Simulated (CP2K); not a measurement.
The system is Cu3Pd.

```
Pd Cu
1.0
     3.69000    0.00000    0.00000
     0.00000    3.69000    0.00000
     0.00000    0.00000    3.69000
Pd Cu
1 3
Cartesian
  0.0000 0.0000 0.0000
  1.8450 1.8450 0.0000
  1.8450 0.0000 1.8450
  0.0000 1.8450 1.8450
```

Base run:

| Property | Result |
| --- | --- |
| Program | CP2K 2026.2 |
| Functional | PBE |
| Potentials or basis | POTENTIAL_UZH Pd GTH-PBE-q18, Cu GTH-PBE-q11; ccGRB-D basis |
| Density cutoff | 7483 eV |
| k mesh | 7 × 7 × 7 |
| Occupations | fermi-dirac, width 0.05 eV |
| Spin | no spin polarisation |

Its results: band gap on the k mesh none (metal or under the smearing width); pressure 10.4 GPa.

Problem. The run is repeated on the same cell with these changes: potentials or basis from POTENTIAL_UZH Pd GTH-PBE-q18, Cu GTH-PBE-q11; ccGRB-D basis to POTENTIAL_UZH Pd GTH-PBE-q18, Cu GTH-PBE-q11; DZVP-MOLOPT-PBE-GTH basis; basis sets from Pd ccGRB-D-q18, Cu ccGRB-D-q11 to Pd DZVP-MOLOPT-PBE-GTH-q18, Cu DZVP-MOLOPT-PBE-GTH-q11. What comes out?

Solution. Band gap on the k mesh none (metal or under the smearing width); pressure 5.6 GPa.

Caveats: the basis of atomic orbitals isn't converged, which shifts pressures, moduli and gaps.

Cost: of two timed runs behind this (PBE single point; inputs of 4 atoms), the shorter needed 58 s of wall time and the longer 3 min, on one thread of Arm Neoverse V2. Launch command: `OMP_NUM_THREADS=1 cp2k.psmp -i cu3pd_scf.inp -o cu3pd_scf.out`. The hosts were shared with other jobs, which can slow a run.
